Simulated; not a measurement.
A relaxation computed with an electronic-structure code, from input to last step.

```yaml
crystal:
  lattice:
    - [3.130233703, 0.0, -5.0180132442]
    - [3.130233703, 0.0, 5.0180132442]
    - [-3.130233703, -5.4217238131, 0.0]
  atoms:
    - { symbol: Al, position: [0.3308648228, 0.3341081016, 0.1648687011] }
    - { symbol: Al, position: [0.8334475356, 0.8326231858, 0.1642146288] }
    - { symbol: Al, position: [0.3391412505, 0.3340197268, 0.6657068993] }
    - { symbol: Al, position: [0.8303878753, 0.835951468, 0.6632581112] }
    - { symbol: Al, position: [0.911322384, 0.4098657737, 0.3302408053] }
    - { symbol: Al, position: [0.4130302488, 0.9108457243, 0.3344191064] }
    - { symbol: Al, position: [0.9156446163, 0.4133617423, 0.8305319592] }
    - { symbol: Al, position: [0.4157731544, 0.9102493307, 0.8326904309] }
    - { symbol: "N", position: [0.6513215812, 0.0286626077, 0.1743559367] }
    - { symbol: "N", position: [0.1443820508, 0.5281201524, 0.1667567153] }
    - { symbol: "N", position: [0.2282349831, 0.1062184178, 0.3402896461] }
    - { symbol: "N", position: [0.7189128748, 0.6040186432, 0.832749334] }
    - { symbol: "N", position: [0.2195544985, 0.1067952988, 0.8321129458] }
  symmetry: { detect: false }
basis:
  ecutwfc: 420
kpoints:
  mp_grid: { grid: [3, 3, 3], shift: [0.0, 0.0, 0.0] }
hamiltonian:
  xc: pbe
scf:
  occupations: { method: gaussian, width: 0.1 }
  lower_state_search: "off"
output:
  forces: true
  stress: true
  eigenvalues: true
relax:
  adjacent_minimum: "off"
  f_tol: 0.04
  max_steps: 50
  cell: { stress_tol: 0.3 }
```

```bash
dft run input.yaml --threads 4 --pin off --max-ram 9216MiB --backend cpu --events-out ev --progress --plain --runs-dir out
```

Level of theory: DFT PBE, scalar-relativistic, plane waves, PAW.

Of 12 frames 9 are shown, positions in Å and forces in eV/Å; the SCF threshold varies from step to step. Steps run on the plane waves of an earlier cell, with a Pulay correction in the pressure. The basis is chosen afresh for the last frame, the zero of the energies, and at times for earlier ones too; energy and pressure can step there, also at an unchanged geometry. Where two frames share a geometry here, they differ by under 2 meV/atom and 0.3 GPa. The mark taken_back stands on steps that the optimiser undid.

```xyz
13
Lattice="3.1302 0.0000 -5.0180 3.1302 0.0000 5.0180 -3.1302 -5.4217 0.0000" Properties=species:S:1:pos:R:3:forces:R:3 pbc="T T T" step=1 free_energy_over_end_meV_per_atom=71.32 pressure_GPa=-0.78
Al    1.5654   -0.8939    0.0163    0.3075   -0.5561    0.0879
Al    4.7012   -0.8903   -0.0041   -0.5333   -0.4995    0.1592
Al    0.0233   -3.6093   -0.0257   -0.6134   -0.4857    0.6899
Al    3.1399   -3.5960    0.0279   -0.4776    0.9284    0.2967
Al    3.1019   -1.7905   -2.5163    0.6715   -1.2186    0.6222
Al    3.0972   -1.8131    2.4980    0.6328   -1.0961   -0.8504
Al    1.5603   -4.5029   -2.5205   -0.0236    0.9557   -0.0909
Al    1.5442   -4.5146    2.4813    0.0693    0.7967   -0.0138
N     1.5827   -0.9453   -3.1245   -0.7278    0.9035    0.0521
N     1.5831   -0.9041    1.9256   -0.6029    0.4889   -0.1827
N    -0.0183   -1.8450   -0.6123    0.2739    0.8944    0.1603
N     1.5344   -4.5149   -0.5765    0.8661   -0.6118   -0.4350
N    -1.5832   -4.5115   -0.5658    0.1575   -0.4999   -0.4956
13
Lattice="3.0558 -0.0119 -4.9767 3.0450 0.0026 4.9699 -3.0424 -5.2427 -0.0045" Properties=species:S:1:pos:R:3:forces:R:3 pbc="T T T" step=2 free_energy_over_end_meV_per_atom=40.34 pressure_GPa=3.08
Al    1.5816   -0.9226    0.0097   -0.8421   -0.0677    0.1450
Al    4.5252   -0.9325    0.0024    0.6345   -0.0386    0.2222
Al    0.0226   -3.5412    0.0475   -0.4597   -0.0322    0.0089
Al    3.0552   -3.3655    0.0310   -0.2860   -0.2833   -0.5529
Al    3.0289   -1.8411   -2.4483    0.4096   -0.2751   -0.4074
Al    3.0255   -1.8593    2.4202    0.4740    0.0586   -0.0645
Al    1.5322   -4.2593   -2.5470    0.2402   -0.2236    0.4881
Al    1.5252   -4.2336    2.4158   -0.2979   -0.5070    0.5297
N     1.5529   -0.8768   -3.0664   -0.2792    0.8598   -0.0061
N     1.5275   -0.8589    1.9155   -0.5125    0.6506   -0.1133
N    -0.0121   -1.8079   -0.6273    0.2107    0.3112    0.2830
N     1.5328   -4.3929   -0.6050    0.1694   -0.2306   -0.2515
N    -1.5680   -4.3719   -0.5912    0.5391   -0.2221   -0.2810
13
Lattice="3.0664 -0.0178 -5.0337 3.0531 0.0100 5.0254 -3.0530 -5.3070 -0.0109" Properties=species:S:1:pos:R:3:forces:R:3 pbc="T T T" step=3 free_energy_over_end_meV_per_atom=24.01 pressure_GPa=0.29
Al    1.5505   -0.9341    0.0320   -0.3556   -0.0574    0.0922
Al    4.5705   -0.9428    0.0276    0.2174   -0.0622    0.1287
Al    0.0110   -3.5985    0.0184   -0.2893   -0.0356    0.1059
Al    3.0532   -3.4341   -0.0280   -0.1567    0.1566   -0.4409
Al    3.0521   -1.8582   -2.5210    0.2494   -0.4134    0.0269
Al    3.0466   -1.8403    2.4455    0.2701   -0.1731   -0.0404
Al    1.5506   -4.3144   -2.5512    0.1628    0.0185    0.2052
Al    1.5095   -4.2891    2.4703   -0.1894   -0.1462    0.2370
N     1.5630   -0.8533   -3.0949   -0.1483    0.4620   -0.0555
N     1.5276   -0.8321    1.9373   -0.3480    0.3087   -0.1222
N    -0.0090   -1.8376   -0.6339    0.1274    0.2832    0.2549
N     1.5308   -4.4760   -0.6208    0.1032   -0.1587   -0.1815
N    -1.5684   -4.4550   -0.6088    0.3572   -0.1822   -0.2101
13
Lattice="3.0439 -0.0556 -5.1807 3.0396 0.0509 5.1780 -3.0378 -5.2581 -0.0562" Properties=species:S:1:pos:R:3:forces:R:3 pbc="T T T" step=5 free_energy_over_end_meV_per_atom=5.19 pressure_GPa=-0.23
Al    1.4962   -0.9234    0.1100    0.1249    0.2499    0.0503
Al    4.5731   -0.9291    0.1100   -0.0661    0.1944    0.0469
Al   -0.0122   -3.5832    0.0209    0.0742    0.0214   -0.0684
Al    3.0260   -3.3207   -0.3790    0.0850   -0.1505   -0.2040
Al    3.0495   -1.9576   -2.6600   -0.0760    0.1100   -0.1014
Al    3.0500   -1.7933    2.5579   -0.0916    0.0708    0.1883
Al    1.5135   -4.2819   -2.6096   -0.0654   -0.0904   -0.0711
Al    1.5184   -4.2323    2.5656    0.0845   -0.0096   -0.0420
N     1.5644   -0.8299   -3.1690   -0.0602   -0.2197   -0.1123
N     1.4839   -0.7804    2.0063    0.1441   -0.1362   -0.0370
N    -0.0026   -1.8033   -0.6200   -0.0545   -0.0465   -0.1332
N     1.5003   -4.4658   -0.6985   -0.0065    0.0271    0.2332
N    -1.5189   -4.4567   -0.7012   -0.0926   -0.0206    0.2508
13
Lattice="3.0332 -0.0441 -5.2518 3.0354 0.0470 5.2532 -3.0369 -5.2246 -0.0499" Properties=species:S:1:pos:R:3:forces:R:3 pbc="T T T" step=6 free_energy_over_end_meV_per_atom=2.83 pressure_GPa=0.30
Al    1.5052   -0.8916    0.1431    0.0448    0.0617   -0.0371
Al    4.5468   -0.8912    0.1380   -0.0106    0.0549   -0.0098
Al   -0.0109   -3.5286    0.0543    0.0778   -0.0262   -0.0813
Al    3.0273   -3.2590   -0.5331    0.0228   -0.3969    0.2326
Al    3.0279   -1.9855   -2.7625   -0.0563   -0.0307   -0.2282
Al    3.0318   -1.7899    2.6558   -0.0658    0.1572    0.1728
Al    1.4496   -4.2730   -2.6133    0.0514    0.0007   -0.0190
Al    1.5682   -4.2310    2.6392   -0.0401    0.0289   -0.0473
N     1.5348   -0.8447   -3.2206   -0.0187   -0.0051    0.0541
N     1.4763   -0.8002    2.0370    0.1363    0.0191    0.0502
N    -0.0040   -1.7548   -0.6035   -0.0339   -0.0593   -0.2667
N     1.4836   -4.4182   -0.6866    0.1094    0.1063    0.0768
N    -1.4904   -4.4226   -0.6913   -0.2172    0.0893    0.1029
13
Lattice="3.0426 -0.0266 -5.2529 3.0441 0.0259 5.2538 -3.0427 -5.2145 -0.0288" Properties=species:S:1:pos:R:3:forces:R:3 pbc="T T T" step=7 free_energy_over_end_meV_per_atom=1.01 pressure_GPa=0.24
Al    1.5173   -0.8904    0.1401   -0.0086   -0.0271    0.0169
Al    4.5576   -0.8918    0.1430    0.0101   -0.0230   -0.0073
Al   -0.0033   -3.5179    0.0309   -0.0121    0.0329    0.1623
Al    3.0386   -3.2776   -0.4763    0.0031   -0.0095   -0.0582
Al    3.0353   -1.9944   -2.7816    0.0074   -0.0799   -0.0033
Al    3.0365   -1.7756    2.6769    0.0000   -0.0031   -0.0376
Al    1.4646   -4.2583   -2.5928    0.0118    0.0541   -0.0018
Al    1.5686   -4.2308    2.6606   -0.0124    0.0537    0.0025
N     1.5419   -0.8350   -3.2144   -0.0136    0.0164    0.0146
N     1.4867   -0.8099    2.0380    0.0179    0.0237    0.0085
N    -0.0059   -1.7425   -0.6164    0.0017    0.0349   -0.0575
N     1.5006   -4.4086   -0.6607   -0.0521   -0.0348   -0.0165
N    -1.5086   -4.4066   -0.6606    0.0468   -0.0380   -0.0225
13
Lattice="3.0264 -0.0154 -5.2783 3.0275 0.0164 5.2790 -3.0278 -5.2202 -0.0175" Properties=species:S:1:pos:R:3:forces:R:3 pbc="T T T" step=8 free_energy_over_end_meV_per_atom=1.35 pressure_GPa=-0.04 taken_back
Al    1.5114   -0.8947    0.1455   -0.0309    0.0524   -0.0388
Al    4.5312   -0.8928    0.1444    0.0305    0.0530   -0.0285
Al   -0.0083   -3.5030    0.0911    0.0144   -0.0738   -0.2566
Al    3.0208   -3.2939   -0.5122   -0.0044   -0.0124    0.1098
Al    3.0213   -2.0117   -2.8067   -0.0078    0.0953   -0.0496
Al    3.0208   -1.7746    2.6856    0.0034    0.0250    0.0990
Al    1.4435   -4.2506   -2.5851   -0.0555   -0.0588    0.0559
Al    1.5710   -4.2363    2.6936    0.0536   -0.0544    0.0561
N     1.5408   -0.8218   -3.2325   -0.0970   -0.0345   -0.0161
N     1.4732   -0.8048    2.0471    0.1039   -0.0399   -0.0145
N    -0.0055   -1.7439   -0.6289   -0.0108    0.0285    0.0129
N     1.4703   -4.4137   -0.6502    0.0719    0.0026    0.0366
N    -1.4841   -4.4166   -0.6508   -0.0712    0.0172    0.0341
13
Lattice="3.0390 -0.0128 -5.2732 3.0414 0.0136 5.2747 -3.0408 -5.2083 -0.0150" Properties=species:S:1:pos:R:3:forces:R:3 pbc="T T T" step=10 free_energy_over_end_meV_per_atom=0.13 pressure_GPa=0.12
Al    1.5140   -0.8889    0.1468   -0.0062    0.0030   -0.0171
Al    4.5535   -0.8881    0.1473    0.0124    0.0003   -0.0102
Al   -0.0071   -3.5013    0.0598    0.0022    0.0105    0.0212
Al    3.0325   -3.2740   -0.4925    0.0044   -0.0192    0.0118
Al    3.0345   -2.0036   -2.8050   -0.0078   -0.0005   -0.0208
Al    3.0352   -1.7759    2.6894   -0.0011    0.0011    0.0205
Al    1.4526   -4.2454   -2.5786   -0.0088    0.0057    0.0062
Al    1.5758   -4.2327    2.6971    0.0070    0.0090    0.0036
N     1.5419   -0.8248   -3.2272   -0.0103   -0.0009   -0.0122
N     1.4868   -0.8118    2.0463    0.0133    0.0001   -0.0044
N    -0.0062   -1.7341   -0.6247   -0.0039    0.0236   -0.0175
N     1.4871   -4.4010   -0.6471    0.0015   -0.0152    0.0127
N    -1.5015   -4.4010   -0.6460   -0.0026   -0.0176    0.0063
13
Lattice="3.0418 -0.0071 -5.2993 3.0403 0.0066 5.2984 -3.0406 -5.1983 -0.0069" Properties=species:S:1:pos:R:3:forces:R:3 pbc="T T T" step=12 free_energy_over_end_meV_per_atom=0.00 pressure_GPa=-0.07
Al    1.5139   -0.8862    0.1512    0.0096   -0.0082   -0.0046
Al    4.5560   -0.8866    0.1505   -0.0107   -0.0049   -0.0056
Al   -0.0054   -3.4864    0.0644    0.0007   -0.0010    0.0086
Al    3.0360   -3.2706   -0.5018   -0.0005    0.0052   -0.0010
Al    3.0355   -2.0097   -2.8333    0.0008    0.0028   -0.0009
Al    3.0350   -1.7729    2.7095   -0.0037    0.0101   -0.0038
Al    1.4470   -4.2380   -2.5736    0.0039   -0.0013    0.0059
Al    1.5828   -4.2313    2.7250   -0.0040   -0.0003    0.0033
N     1.5415   -0.8203   -3.2461   -0.0024   -0.0054    0.0007
N     1.4877   -0.8133    2.0530    0.0049   -0.0061   -0.0017
N    -0.0062   -1.7209   -0.6314    0.0053   -0.0234   -0.0052
N     1.4860   -4.3936   -0.6408   -0.0017    0.0144    0.0012
N    -1.4964   -4.3939   -0.6409   -0.0021    0.0180    0.0032
```

Time: 68 s on 4 threads of Intel(R) Xeon(R) Processor @ 2.50GHz (Skylake/Cascade Lake), on a shared host, peak memory 0.53 GiB.

The k mesh is coarse. The cell has an odd number of electrons and was run without spin polarisation, which forces a half-filled band: energy, forces and stress belong to that artificial state.